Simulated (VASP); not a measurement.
# MnSn2 (I4/mcm) in VASP: a series of runs

Aim: see how the results for MnSn2 move with the level of theory and the settings. Levels: PBE, PBEsol+D4. Tasks: relaxation of cell and atoms, single point.

Program: VASP 6.6.1. These are calculated values, not measurements. Logs are shortened: lines on timing, memory, paths and dates and some standing lists are left out, and cuts for length are marked.

## Step 1: The crystal as given

The structure is tetragonal, space group I4/mcm (No. 140). The conventional cell has a = 6.659 Å, b = 6.659 Å, c = 5.447 Å, α = 90.00°, β = 90.00°, γ = 90.00°. Sn (site symmetry m2m) has 4 Mn at 2.84 Å and 3 Sn at 3.06 to 3.19 Å as nearest neighbours. Mn (site symmetry 422) is surrounded by 2 Mn at 2.72 Å and 8 Sn at 2.84 Å.

## Step 2: Relaxation of cell and atoms, PBE, collinear spin, ferromagnetic start

Input file INCAR:

```
SYSTEM = MnSn2
ALGO = Normal
EDIFF = 1E-6
EDIFFG = -0.01
ENCUT = 600
GGA = PE
IBRION = 2
ISIF = 3
ISMEAR = -1
ISPIN = 2
LASPH = .True.
LCHARG = .False.
LMAXMIX = 4
LORBIT = 11
LREAL = .False.
LWAVE = .False.
MAGMOM = 0 0 0 0 4 4
NELM = 150
NSW = 40
PREC = Accurate
SIGMA = 0.05
```

Input file KPOINTS:

```
k-points
0
Gamma
  5 5 5
  0 0 0
```

Input file POSCAR:

```
MnSn2
1.0
   -3.3295000000      3.3295000000      2.7235000000
    3.3295000000     -3.3295000000      2.7235000000
    3.3295000000      3.3295000000     -2.7235000000
Sn Mn
4 2
Direct
    0.8377000000      0.6623000000      0.5000000000
    0.3377000000      0.8377000000      0.1754000000
    0.1623000000      0.3377000000      0.5000000000
    0.6623000000      0.1623000000      0.8246000000
    0.7500000000      0.7500000000      0.0000000000
    0.2500000000      0.2500000000      0.0000000000
```

Potentials or basis: VASP PAW PBE potentials, release 64 (Sn_d, Mn_pv).

Run with:

```sh
> cat potpaw_PBE.64/Sn_d/POTCAR potpaw_PBE.64/Mn_pv/POTCAR > POTCAR
> mpirun -np 1 vasp_std > vasp.out
```

OUTCAR:

```text
SYSTEM = MnSn2
   EDIFF = 1E-6
   EDIFFG = -0.01
   ENCUT = 600
   GGA = PE
   IBRION = 2
   ISIF = 3
   ISMEAR = -1
   ISPIN = 2
   LASPH = .True.
   LORBIT = 11
   LREAL = .False.
   NELM = 150
   NSW = 40
   PREC = Accurate

 ion  position               nearest neighbor table
   1  0.838  0.662  0.500-   6 2.84   6 2.84   5 2.84   5 2.84   3 3.06   3 3.19   3 3.19   2 3.48
                             4 3.48   4 3.48   2 3.48   2 3.53   4 3.53   2 3.53   4 3.53
   2  0.338  0.838  0.175-   6 2.84   5 2.84   5 2.84   6 2.84   4 3.06   4 3.19   4 3.19   3 3.48
                             1 3.48   1 3.48   3 3.48   1 3.53   3 3.53   1 3.53   3 3.53
   3  0.162  0.338  0.500-   5 2.84   5 2.84   6 2.84   6 2.84   1 3.06   1 3.19   1 3.19   2 3.48
                             4 3.48   4 3.48   2 3.48   2 3.53   4 3.53   4 3.53   2 3.53
   4  0.662  0.162  0.825-   6 2.84   5 2.84   5 2.84   6 2.84   2 3.06   2 3.19   2 3.19   3 3.48
                             1 3.48   1 3.48   3 3.48   1 3.53   3 3.53   1 3.53   3 3.53
   5  0.750  0.750  0.000-   6 2.72   6 2.72   3 2.84   3 2.84   1 2.84   4 2.84   1 2.84   2 2.84
                             4 2.84   2 2.84
   6  0.250  0.250  0.000-   5 2.72   5 2.72   1 2.84   1 2.84   3 2.84   3 2.84   4 2.84   2 2.84
                             4 2.84   2 2.84

  LATTYP: Found a body centered tetragonal cell.
 ALAT       =     6.6590000000
 C/A-ratio  =     0.8179906893

  Lattice vectors:

 A1 = (  -3.3295000000,   3.3295000000,   2.7235000000)
 A2 = (   3.3295000000,  -3.3295000000,   2.7235000000)
 A3 = (   3.3295000000,   3.3295000000,  -2.7235000000)

Analysis of symmetry for initial positions (statically):
=====================================================================
 Subroutine PRICEL returns:
 Original cell was already a primitive cell.

 Routine SETGRP: Setting up the symmetry group for a
 body centered tetragonal supercell.

 Subroutine GETGRP returns: Found 16 space group operations
 (whereof  8 operations were pure point group operations)
 out of a pool of 16 trial point group operations.

The static configuration has the point symmetry C_4h.
 The point group associated with its full space group is D_4h.

Analysis of symmetry for dynamics (positions and initial velocities):
=====================================================================
 Subroutine PRICEL returns:
 Original cell was already a primitive cell.

 Routine SETGRP: Setting up the symmetry group for a
 body centered tetragonal supercell.

 Subroutine GETGRP returns: Found 16 space group operations
 (whereof  8 operations were pure point group operations)
 out of a pool of 16 trial point group operations.

The dynamic configuration has the point symmetry C_4h.
 The point group associated with its full space group is D_4h.

Analysis of structural, dynamic, and magnetic symmetry:
=====================================================================
 Subroutine PRICEL returns:
 Original cell was already a primitive cell.

 Routine SETGRP: Setting up the symmetry group for a
 body centered tetragonal supercell.

 Subroutine GETGRP returns: Found 16 space group operations
 (whereof  8 operations were pure point group operations)
 out of a pool of 16 trial point group operations.

The overall configuration has the point symmetry C_4h.
 The point group associated with its full space group is D_4h.

 Subroutine INISYM returns: Found 16 space group operations
 (whereof  8 operations are pure point group operations),
 and found     1 'primitive' translations

----------------------------------------------------------------------------------------

                                     Primitive cell

  volume of cell :     120.7662

  direct lattice vectors                    reciprocal lattice vectors
    -3.329500000  3.329500000  2.723500000     0.000000000  0.150172699  0.183587296
     3.329500000 -3.329500000  2.723500000     0.150172699  0.000000000  0.183587296
     3.329500000  3.329500000 -2.723500000     0.150172699  0.150172699  0.000000000

  length of vectors
     5.439539755  5.439539755  5.439539755     0.237183757  0.237183757  0.212376267

  position of ions in fractional coordinates (direct lattice)
     0.837700000  0.662300000  0.500000000
     0.337700000  0.837700000  0.175400000
     0.162300000  0.337700000  0.500000000
     0.662300000  0.162300000  0.824600000
     0.750000000  0.750000000  0.000000000
     0.250000000  0.250000000  0.000000000

[... 32 lines left out ...]

 Found     18 irreducible k-points:

 Following reciprocal coordinates:
            Coordinates               Weight
  0.000000  0.000000  0.000000      1.000000
  0.200000  0.000000  0.000000      8.000000
  0.400000  0.000000 -0.000000      8.000000
  0.200000  0.200000  0.000000      8.000000
  0.400000  0.200000  0.000000     16.000000
 -0.400000  0.200000  0.000000     16.000000
[... 10 lines left out ...]
 -0.400000  0.400000  0.400000      4.000000
 -0.400000 -0.400000  0.400000      2.000000
   k-points           NKPTS =     18   k-points in BZ     NKDIM =     18   number of bands    NBANDS=     53
   number of dos      NEDOS =    301   number of ions     NIONS =      6
   total plane-waves  NPLWV = 110592
   dimension x,y,z NGX =    48 NGY =   48 NGZ =   48
   dimension x,y,z NGXF=    96 NGYF=   96 NGZF=   96
   ions per type =               4   2
   NGX,Y,Z   is equivalent  to a cutoff of  14.67, 14.67, 14.67 a.u.
   NGXF,Y,Z  is equivalent  to a cutoff of  29.34, 29.34, 29.34 a.u.
 SYSTEM =  MnSn2
   PREC   = accura    normal or accurate (medium, high low for compatibility)
   ISTART =      0    job   : 0-new  1-cont  2-samecut
   ICHARG =      2    charge: 1-file 2-atom 10-const
   ISPIN  =      2    spin polarized calculation?
   LNONCOLLINEAR =      F non collinear calculations
   LSORBIT =      F    spin-orbit coupling
   LASPH  =      T    aspherical Exc in radial PAW
   ENCUT  =  600.0 eV  44.10 Ry    6.64 a.u.  10.86 10.86 10.86*2*pi/ulx,y,z
   NELM   =    150;   NELMIN=  2; NELMDL= -5     # of ELM steps
   EDIFF  = 0.1E-05   stopping-criterion for ELM
   LREAL  =      F    real-space projection
   EDIFFG = -.1E-01   stopping-criterion for IOM
   NSW    =     40    number of steps for IOM
   IBRION =      2    ionic relax: 0-MD 1-quasi-New 2-CG
   NFREE  =      1    steps in history (QN), initial steepest desc. (CG)
   ISIF   =      3    stress and relaxation
   ISYM   =      2    0-nonsym 1-usesym 2-fastsym
   POTIM  = 0.5000    time-step for ionic-motion
   TEBEG  =    0.0;   TEEND  =   0.0 temperature during run
   PSTRESS=    0.0 pullay stress
   NELECT =      82.0000    total number of electrons
   NUPDOWN=      -1.0000    fix difference up-down
   EMIN   =  10.00;   EMAX   =-10.00  energy-range for DOS
   EFERMI =   0.00;   METHOD = LEGACY
   ISMEAR =    -1;   SIGMA  =   0.05  broadening in eV -4-tet -1-fermi 0-gaus
   EFERMI_NEDOS =   21; number of points for ismear=-14 and -15
   IALGO  =     38    algorithm
   IMIX   =      4    mixing-type and parameters
     AMIX     =   0.40;   BMIX     =  1.00
     AMIX_MAG =   1.60;   BMIX_MAG =  1.00
  volume/ion in A,a.u.               =      20.13       135.83
  Fermi-wavevector in a.u.,A,eV,Ry     =   1.438901  2.719129 28.170001  2.070437
  Thomas-Fermi vector in A             =   2.557816
   LORBIT       =     11    0 simple, 1 ext, 2 COOP (PROOUT), +10 PAW based schemes
   GGA     = PE    functional components
   LHFCALC =     F    Hartree Fock is set to
   AEXX    =    0.0000 exact exchange contribution
   IVDW    =     0    specifies the selected vdW correction
   LEPSILON=     F    determine dielectric tensor
   LRPA    =     F    only Hartree local field effects (RPA)
 conjugate gradient relaxation of ions
 spin polarized calculation
  energy-cutoff  :      600.00
  volume of cell :      120.77
 maximum number of plane-waves:      4055
 NGX is ok and might be reduce to    48
   NGX = 21   NGY = 21   NGZ = 21

--------------------------------------- Ionic step        1  -------------------------------------------

 number of electron      82.0000008 magnetization       4.5784244

 Free energy of the ion-electron system (eV)
  ---------------------------------------------------
  ext. energy  EPLUGINS =         0.00000000
  ---------------------------------------------------
  free energy    TOTEN  =       -33.29610677 eV

  energy without entropy =      -33.26114156  energy(sigma->0) =      -33.27862417

------------------------ aborting loop because EDIFF is reached ----------------------------------------

  FORCE on cell =-STRESS in cart. coord.  units (eV):
  Direction    XX          YY          ZZ          XY          YZ          ZX
  --------------------------------------------------------------------------------------
  -------------------------------------------------------------------------------------
  Total       -0.4067533     -0.4067533     -0.8215804      0.0000000      0.0000000      0.0000000
  in kB       -5.3963016     -5.3963016    -10.8997171      0.0000000      0.0000000      0.0000000
  external PRESSURE =      -7.2307734 kB  Pullay stress =       0.0000000 kB
[... 147 lines left out ...]
--------------------------------------- Ionic step        5  -------------------------------------------

 number of electron      81.9999991 magnetization       4.4655734

 Free energy of the ion-electron system (eV)
  ---------------------------------------------------
  ext. energy  EPLUGINS =         0.00000000
  ---------------------------------------------------
  free energy    TOTEN  =       -33.30740893 eV

  energy without entropy =      -33.27251989  energy(sigma->0) =      -33.28996441

 E-fermi :   9.5997     XC(G=0): -11.4698

 val. band max:        9.5964237611   @ k =   0.0000   0.0000   0.0000
 cond. band min:       9.6058348550   @ k =  -0.4000   0.2000   0.0000
 fundamental gap:      0.0094110940
 Fermi energy:         9.5996549798

 spin component 1

 k-point     1 :       0.0000    0.0000    0.0000
  band No.  band energies     occupation
      1     -39.4384      1.00000
      2     -39.4384      1.00000
      3     -39.4220      1.00000
      4     -39.4220      1.00000
      5     -39.2961      1.00000
      6     -39.1357      1.00000
[... 997 lines left out ...]
     52      15.4268      0.00000
     53      16.1429      0.00000
 Fermi energy:         9.5996549798

 spin component 2

 k-point     1 :       0.0000    0.0000    0.0000
  band No.  band energies     occupation
      1     -36.7822      1.00000
      2     -36.7822      1.00000
      3     -36.7727      1.00000
      4     -36.7635      1.00000
      5     -36.7635      1.00000
      6     -36.5912      1.00000
[... 1030 lines left out ...]
  FREE ENERGIE OF THE ION-ELECTRON SYSTEM (eV)
  ---------------------------------------------------
  free  energy   TOTEN  =       -33.3074089286 eV

  energy  without entropy=      -33.2725198915  energy(sigma->0) =      -33.28996441

 reached required accuracy - stopping structural energy minimisation

 total charge

# of ion       s       p       d       tot
------------------------------------------
    1        1.187   1.094  10.010  12.290
    2        1.187   1.094  10.010  12.290
    3        1.187   1.094  10.010  12.290
    4        1.187   1.094  10.010  12.290
    5        0.275   6.227   5.150  11.652
    6        0.275   6.227   5.150  11.652
--------------------------------------------------
tot          5.297  16.830  50.339  72.466

 magnetization (x)

# of ion       s       p       d       tot
------------------------------------------
    1       -0.015  -0.096   0.002  -0.109
    2       -0.015  -0.096   0.002  -0.109
    3       -0.015  -0.096   0.002  -0.109
    4       -0.015  -0.096   0.002  -0.109
    5        0.017   0.008   2.453   2.478
    6        0.017   0.008   2.453   2.478
--------------------------------------------------
tot         -0.026  -0.368   4.913   4.519
```

Wall time 15 min (1 thread of Intel Xeon Platinum 8488C (Sapphire Rapids), shared host); peak memory 0.51 GiB.

What came out:

```
Free energy                                           : -33.3074 eV
Relaxed volume                                        : 19.91 Å³/atom
Relaxed cell                                          : a = 5.421 Å, b = 5.421 Å, c = 5.421 Å, α = 104.46°, β = 104.46°, γ = 120.04°
Space group after relaxing (to 0.05 Å)                : I4/mcm (No. 140)
Energy gained by relaxing                             : 1.9 meV/atom
Ionic steps                                           : 5
Pressure after relaxing                               : 0.0 GPa
Largest force after relaxing                          : 0.010 eV/Å
Band gap on the k mesh                                : none (metal or under the smearing width)
Net moment                                            : 4.47 μB per cell
Site moments                                          : Sn -0.11; Mn +2.48 μB
Valence electrons inside the program's atomic spheres : Sn 12.29; Mn 11.65
```

Forces in eV/Å, atoms in the order of the input:
```
Sn   0.007 -0.007  0.000
Sn  -0.007 -0.007  0.000
Sn  -0.007  0.007  0.000
Sn   0.007  0.007  0.000
Mn   0.000  0.000  0.000
Mn   0.000  0.000  0.000
```

Stress tensor (GPa, compression positive):
```
-0.02  0.00  0.00
 0.00 -0.02  0.00
 0.00  0.00  0.06
```

Step by step:
| step | energy change (eV) | largest force (eV/Å) | pressure (GPa) | volume (Å³) |
| --- | --- | --- | --- | --- |
| 1 | 0.0000 | 0.1715 | -0.72 | 120.77 |
| 2 | -0.0084 | 0.0986 | 0.05 | 119.19 |
| 3 | -0.0086 | 0.0820 | 0.24 | 118.85 |
| 4 | -0.0104 | 0.0463 | 0.12 | 119.13 |
| 5 | -0.0113 | 0.0100 | 0.01 | 119.43 |

Final structure:
```
Sn Mn
1.0
    -3.32004    3.32004    2.70876
     3.32004   -3.32004    2.70876
     3.32004    3.32004   -2.70876
Sn Mn
4 2
Direct
  0.83541 0.66459 0.50000
  0.33541 0.83541 0.17082
  0.16459 0.33541 0.50000
  0.66459 0.16459 0.82918
  0.75000 0.75000 0.00000
  0.25000 0.25000 0.00000
```

Levels at points of the mesh, in eV from the Fermi level:
Spin up:
```csv
k point,band 41,band 42,band 43,band 44,band 45,band 46
"(0.00, 0.00, 0.00)",-1.57,-1.15,-0.99,-0.99,0.00,0.03
```
Spin down:
```
           k point  band 35  band 36  band 37  band 38  band 39  band 40  band 41  band 42  band 43  band 44
(0.00, 0.00, 0.00)    -2.26    -2.26    -1.77    -1.69    -0.86    -0.66     0.21     0.51     1.67     1.67
```

[end of part 1 of 2]
